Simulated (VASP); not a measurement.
# Si in VASP: one cell, several levels of theory, part 2 of 2

VASP 6.6.1, plane waves, PAW.

## (3) Single point with r2SCAN

The input, INCAR:

```
ENCUT = 520.000000
SIGMA = 0.010000
EDIFF = 1.00e-07
ALGO = Normal
METAGGA = R2SCAN
PREC = Accurate
IBRION = -1
ISIF = 2
ISMEAR = 0
NBANDS = 11
NELM = 120
NSW = 0
LASPH = .TRUE.
LCHARG = .FALSE.
LWAVE = .FALSE.
LREAL = .FALSE.
```

The input, KPOINTS:

```
KPOINTS created by Atomic Simulation Environment
0
Gamma
8 8 8
0 0 0
```

The input, KPOINTS_OPT:

```
special points
7
Reciprocal
0.0000000000 0.0000000000 0.0000000000 1
0.5000000000 0.0000000000 0.5000000000 1
0.6250000000 0.2500000000 0.6250000000 1
0.3750000000 0.3750000000 0.7500000000 1
0.5000000000 0.5000000000 0.5000000000 1
0.5000000000 0.2500000000 0.7500000000 1
0.0000000000 0.4192710000 0.4192710000 1
```

The input, POSCAR:

```
Si
 1.0000000000000000
     0.0000000000000000    2.7221188956232685    2.7221188956232685
     2.7221188956232685    0.0000000000000000    2.7221188956232685
     2.7221188956232685    2.7221188956232685    0.0000000000000000
 Si
   2
Cartesian
  0.0000000000000000 -0.0000000000000000  0.0000000000000000
  1.3610594478116342  1.3610594478116342  1.3610594478116342
```

Command:

```sh
$ mpirun -np 1 vasp_std
```

Printed to the terminal (iteration lines stand in OSZICAR):

```text
POSCAR found type information on POSCAR Si
 POSCAR found :  1 types and       2 ions
 -----------------------------------------------------------------------------
|                                                                             |
|                                                                             |
|     You enforced a specific xc type in the INCAR file but a different       |
|     I HOPE YOU KNOW WHAT YOU ARE DOING!                                     |
|                                                                             |
 -----------------------------------------------------------------------------

 LDA part: xc-table for (None), standard interpolation
 POSCAR, INCAR and KPOINTS ok, starting setup
 FFT: planning ... GRIDC
 FFT: planning ... GRID_SOFT
 FFT: planning ... GRID
 WAVECAR not read
 entering main loop
 Start KPOINTS_OPT (optional k-point list driver)
k-point batch [1-7\7]
```

OSZICAR:

```text
N       E                     dE             d eps       ncg     rms          rms(c)
DAV:   1    -0.119896992291E+01   -0.11990E+01   -0.33921E+03   638   0.587E+02
DAV:   2    -0.181859362910E+02   -0.16987E+02   -0.16394E+02   886   0.858E+01
DAV:   3    -0.187105670867E+02   -0.52463E+00   -0.52279E+00   821   0.124E+01
DAV:   4    -0.187144102914E+02   -0.38432E-02   -0.38429E-02   770   0.133E+00
DAV:   5    -0.187144431306E+02   -0.32839E-04   -0.32839E-04   785   0.116E-01    0.599E+00
DAV:   6    -0.175498689204E+02    0.11646E+01   -0.13232E-01   704   0.213E+00    0.411E+00
DAV:   7    -0.175479066280E+02    0.19623E-02   -0.14601E-01   689   0.186E+00    0.305E-01
DAV:   8    -0.175469992832E+02    0.90734E-03   -0.57555E-03   722   0.420E-01    0.404E-01
DAV:   9    -0.175471237334E+02   -0.12445E-03   -0.32506E-04   743   0.142E-01    0.413E-02
DAV:  10    -0.175471372247E+02   -0.13491E-04   -0.69196E-06   737   0.194E-02    0.130E-02
DAV:  11    -0.175471407180E+02   -0.34932E-05   -0.13917E-06   749   0.787E-03    0.309E-03
DAV:  12    -0.175471407195E+02   -0.15268E-08   -0.62089E-08   526   0.160E-03
   1 F= -.17547141E+02 E0= -.17547141E+02  d E =-.275910E-23
       N       E                     dE             ncg
DAV:   1     0.723226819417E+03   -0.15101E+04      154
DAV:   2     0.596538651540E+03   -0.12669E+03      194
DAV:   3     0.591437083447E+03   -0.51016E+01      197
DAV:   4     0.591395851801E+03   -0.41232E-01      203
DAV:   5     0.591395572904E+03   -0.27890E-03      197
DAV:   6     0.591395569715E+03   -0.31889E-05      219
DAV:   7     0.591395569687E+03   -0.28426E-07      194
```

Parts of OUTCAR:

```text
k-points           NKPTS =     29   k-points in BZ     NKDIM =     29   number of bands    NBANDS=     11

   NELECT =       8.0000    total number of electrons

   dimension x,y,z NGX =    30 NGY =   30 NGZ =   30
   dimension x,y,z NGXF=    60 NGYF=   60 NGZF=   60

  energy-cutoff  :      520.00
  volume of cell :       40.34
      direct lattice vectors                 reciprocal lattice vectors
     0.000000000  2.722118896  2.722118896    -0.183680441  0.183680441  0.183680441
     2.722118896  0.000000000  2.722118896     0.183680441 -0.183680441  0.183680441
     2.722118896  2.722118896  0.000000000     0.183680441  0.183680441 -0.183680441

 k-points in reciprocal lattice and weights: KPOINTS created by Atomic Simulation Env
   0.00000000  0.00000000  0.00000000       0.002
   0.12500000  0.00000000  0.00000000       0.016
   0.25000000  0.00000000  0.00000000       0.016
   0.37500000  0.00000000  0.00000000       0.016
   0.50000000  0.00000000  0.00000000       0.008
   0.12500000  0.12500000  0.00000000       0.012
   0.25000000  0.12500000  0.00000000       0.047
   0.37500000  0.12500000  0.00000000       0.047
[... 21 more k-points ...]

 E-fermi :   5.7293

 k-point     1 :       0.0000    0.0000    0.0000
  band No.  band energies     occupation
      1      -6.8102      2.00000
      2       5.6630      2.00000
      3       5.6630      2.00000
      4       5.6630      2.00000
      5       8.4178      0.00000
      6       8.4178      0.00000
      7       8.4178      0.00000
      8       9.5602      0.00000
      9      13.7856      0.00000
     10      13.7856      0.00000
     11      14.3310      0.00000

 k-point     2 :       0.1250    0.0000    0.0000
  band No.  band energies     occupation
      1      -6.5967      2.00000
      2       4.0300      2.00000
      3       5.3601      2.00000
      4       5.3601      2.00000
      5       8.4452      0.00000
      6       8.8643      0.00000
      7       8.8643      0.00000
      8      10.8735      0.00000
      9      13.3101      0.00000
     10      13.3101      0.00000
     11      15.1188      0.00000

 k-point     3 :       0.2500    0.0000    0.0000
  band No.  band energies     occupation
      1      -5.9740      2.00000
      2       1.6067      2.00000
      3       4.8632      2.00000
      4       4.8632      2.00000
      5       8.0059      0.00000
      6       9.4158      0.00000
      7       9.4158      0.00000
      8      13.1562      0.00000
      9      13.2875      0.00000
     10      13.2875      0.00000
     11      15.3409      0.00000

 k-point     4 :       0.3750    0.0000    0.0000
  band No.  band energies     occupation
      1      -5.0407      2.00000
      2      -0.5028      2.00000
      3       4.5160      2.00000
      4       4.5160      2.00000
      5       7.6474      0.00000
      6       9.3673      0.00000
      7       9.3673      0.00000
      8      14.1451      0.00000
      9      14.7540      0.00000
     10      14.7540      0.00000
     11      16.0686      0.00000

 k-point     5 :       0.5000    0.0000    0.0000
  band No.  band energies     occupation
      1      -4.3769      2.00000
      2      -1.5686      2.00000
      3       4.3969      2.00000
      4       4.3969      2.00000
      5       7.5196      0.00000
      6       9.2539      0.00000
      7       9.2539      0.00000
      8      13.9895      0.00000
      9      16.8056      0.00000
     10      16.8056      0.00000
     11      17.7079      0.00000

 k-point     6 :       0.1250    0.1250    0.0000
  band No.  band energies     occupation
      1      -6.5247      2.00000
      2       4.3217      2.00000
      3       4.8209      2.00000
      4       4.8209      2.00000
      5       7.8797      0.00000
      6       9.6179      0.00000
      7       9.6179      0.00000
      8      10.5468      0.00000
      9      12.6075      0.00000
     10      14.1055      0.00000
     11      15.4256      0.00000

 k-point     7 :       0.2500    0.1250    0.0000
  band No.  band energies     occupation
      1      -6.0345      2.00000
      2       2.3423      2.00000
      3       4.2824      2.00000
      4       4.3853      2.00000
      5       8.0380      0.00000
      6       9.7017      0.00000
      7      10.4282      0.00000
      8      10.7787      0.00000
      9      13.7371      0.00000
     10      14.3058      0.00000
     11      16.4097      0.00000

 k-point     8 :       0.3750    0.1250    0.0000
  band No.  band energies     occupation
      1      -5.1828      2.00000
      2       0.1881      2.00000
      3       3.7739      2.00000
      4       3.9976      2.00000
      5       8.1768      0.00000
      6       9.6205      0.00000
      7      10.4297      0.00000
      8      11.5324      0.00000
      9      15.5185      0.00000
     10      15.6514      0.00000
     11      16.3300      0.00000

 k-point     9 :       0.5000    0.1250    0.0000
  band No.  band energies     occupation
      1      -4.2849      2.00000
      2      -1.3396      2.00000
      3       3.3083      2.00000
      4       4.0198      2.00000
      5       8.1407      0.00000
      6       9.4872      0.00000
      7      10.0512      0.00000
      8      13.5364      0.00000
      9      15.2700      0.00000
     10      16.7494      0.00000
     11      17.9480      0.00000

 k-point    10 :      -0.3750    0.1250    0.0000
  band No.  band energies     occupation
      1      -4.5394      2.00000
      2      -0.9531      2.00000
      3       3.1178      2.00000
      4       4.3288      2.00000
      5       8.3231      0.00000
      6       9.5924      0.00000
      7       9.8078      0.00000
      8      14.1430      0.00000
      9      14.2480      0.00000
     10      15.4858      0.00000
     11      17.5623      0.00000

 k-point    11 :      -0.2500    0.1250    0.0000
  band No.  band energies     occupation
      1      -5.5029      2.00000
      2       0.8770      2.00000
      3       3.2741      2.00000
      4       4.8443      2.00000
      5       8.6927      0.00000
      6       9.6005      0.00000
      7       9.8222      0.00000
      8      12.4463      0.00000
      9      12.5396      0.00000
     10      16.2044      0.00000
     11      16.3755      0.00000

 k-point    12 :      -0.1250    0.1250    0.0000
  band No.  band energies     occupation
      1      -6.2450      2.00000
      2       2.9055      2.00000
      3       3.9791      2.00000
      4       5.3506      2.00000
      5       9.0072      0.00000
      6       9.0117      0.00000
      7       9.3015      0.00000
      8      11.6824      0.00000
      9      12.3946      0.00000
     10      14.2013      0.00000
     11      16.1526      0.00000

 k-point    13 :       0.2500    0.2500    0.0000
  band No.  band energies     occupation
      1      -5.6781      2.00000
      2       2.0464      2.00000
      3       3.6836      2.00000
      4       3.6836      2.00000
      5       7.0024      0.00000
      6       9.1177      0.00000
      7      11.7956      0.00000
      8      11.7956      0.00000
      9      14.3674      0.00000
     10      15.0635      0.00000
     11      17.8706      0.00000

 k-point    14 :       0.3750    0.2500    0.0000
  band No.  band energies     occupation
      1      -4.9354      2.00000
      2       0.5486      2.00000
      3       2.8917      2.00000
      4       3.3481      2.00000
      5       7.2365      0.00000
      6       8.8602      0.00000
      7      12.0907      0.00000
      8      12.3366      0.00000
      9      16.1912      0.00000
     10      16.5731      0.00000
     11      18.0758      0.00000

 k-point    15 :       0.5000    0.2500    0.0000
  band No.  band energies     occupation
      1      -3.9681      2.00000
      2      -0.9633      2.00000
      3       2.0065      2.00000
      4       3.3493      2.00000
      5       7.4280      0.00000
      6      10.4628      0.00000
      7      11.8519      0.00000
      8      11.9670      0.00000
      9      16.5483      0.00000
     10      16.8195      0.00000
     11      18.5241      0.00000

 k-point    16 :      -0.3750    0.2500    0.0000
  band No.  band energies     occupation
      1      -3.7560      2.00000
      2      -1.2330      2.00000
      3       1.5321      2.00000
      4       3.6814      2.00000
      5       7.7675      0.00000
      6      11.5063      0.00000
      7      11.5448      0.00000
      8      13.1078      0.00000
      9      14.1268      0.00000
     10      14.2569      0.00000
     11      19.0004      0.00000

[... the tables of k-points 17 to 29 left out ...]

  Total       -0.0578009     -0.0578009     -0.0578009      0.0000000     -0.0000000      0.0000000
  in kB       -2.2955872     -2.2955872     -2.2955872      0.0000000     -0.0000000      0.0000000
  external PRESSURE =      -2.2955872 kB  Pullay stress =       0.0000000 kB

 POSITION                                       TOTAL-FORCE (eV/Angst)
 -----------------------------------------------------------------------------------
      0.00000      0.00000      0.00000        -0.000000     -0.000000     -0.000000
      1.36106      1.36106      1.36106         0.000000      0.000000      0.000000
 -----------------------------------------------------------------------------------
    total drift:                               -0.000000     -0.000000     -0.000000

  FREE ENERGIE OF THE ION-ELECTRON SYSTEM (eV)
  ---------------------------------------------------
  free  energy   TOTEN  =       -17.5471407195 eV

  energy  without entropy=      -17.5471407195  energy(sigma->0) =      -17.54714072
```

Hardware: 1 MPI rank of Intel Xeon Platinum 8488C, shared host.

The levels at the points of KPOINTS_OPT are read from vasprun.xml.

Band energies at the special points (eV, zero at the top of v, the last band that the electrons fill by count):

```csv
point,v−1,v,c,c+1
Γ,0.00,0.00,2.75,2.75
X,-2.99,-2.99,0.93,0.93
U,-4.46,-2.54,1.44,4.47
K,-4.46,-2.54,1.44,4.47
L,-1.27,-1.27,1.86,3.59
W,-3.99,-3.99,4.60,4.60
```

Gap with r2SCAN: 0.78 eV, valence top at Γ, conduction bottom at (0.00, 0.42, 0.42). Least direct gap: 2.75 eV. The pressure is -0.23 GPa; the forces vanish within 0.01 eV/Å.

## (4) What came out

This closing draws on all 2 parts.

```
 level  gap (eV)  pressure (GPa)  unnamed: gap (eV)  unnamed: pressure (GPa)
   PBE      0.59            1.23              0.58                    1.31
r2SCAN      0.78           -0.23              0.77                    0.01
```

**Reading.** The gap spans 0.59 eV (PBE) to 0.78 eV (r2SCAN). A measured gap is 1.12 eV (indirect; 300 K; “Enhanced near-infrared absorber: two-step fabricated structured black silicon and its device application”, 2018, pmc:6179974). The misses are: PBE -0.53, r2SCAN -0.34 eV; r2SCAN comes nearest. The calculation is for fixed nuclei; the measurement holds lattice motion too. The pressure is highest with PBE (1.2 GPa) and lowest with r2SCAN (-0.2 GPa), which orders the cells that they would relax to. The two programs agree on the gap within 0.02 eV, far less than the spread between functionals. Each program uses its own PAW datasets and cutoff.
